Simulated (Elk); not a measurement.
# MgSe under changes of volume

One of the cells (20.651 Å³/atom); the others are scaled copies at fixed shape and fractional positions:

```
CELL_PARAMETERS angstrom
0.00000 2.74355 2.74355
2.74355 0.00000 2.74355
2.74355 2.74355 0.00000
ATOMIC_POSITIONS crystal
Se 0.50000 0.50000 0.50000
Mg 0.00000 0.00000 0.00000
```

| Property | Result |
| --- | --- |
| Program | Elk 11.2.3 (patched build) |
| Functional | PBE |
| Potentials or basis | APW+lo converged |
| rgkmax | 10 |
| k mesh | 8 × 8 × 8 |
| Occupations | fermi-dirac, width 0.05 eV |
| Spin | no spin polarisation |

| volume (Å³/atom) | energy over the lowest point (meV/atom) | gap on the mesh (eV) |
| --- | --- | --- |
| 19.031 | 36.49 | 1.92 |
| 19.436 | ? | ? |
| 19.841 | 10.67 | 1.85 |
| 20.651 | 0.29 | 1.78 |
| 21.056 | 0.00 | 1.75 |
| 21.461 | 2.56 | 1.72 |

Question: What does the run at 19.436 Å³/atom give?

Answer: Energy over the lowest point 21.45 meV/atom; gap on the mesh 1.89 eV.

Worked out: A Birch-Murnaghan fit of order 3 (a polynomial in V^(-2/3)) to the other rows has its minimum at 20.89 Å³/atom with B0 = V·E''(V) = 61 GPa and B' = 4.1. It gives 21.45 meV/atom at 19.436 Å³/atom, against the run's 21.45. A straight line through the other rows of the gap, of slope -1.67 eV per unit of ln V, gives 1.88 eV, against the run's 1.89.

Energies are extrapolated to zero smearing.

A mesh can miss the band edges. Spin-orbit coupling on Se is left out.

Time and hardware: 6 timed runs behind this (PBE equation of state; inputs of 2 atoms) took 22 to 25 s of wall time each (median 24 s), on 4 threads of Arm Neoverse V1. Launch command: `OMP_NUM_THREADS=4 elk`. The hosts were shared, so the times are rough.
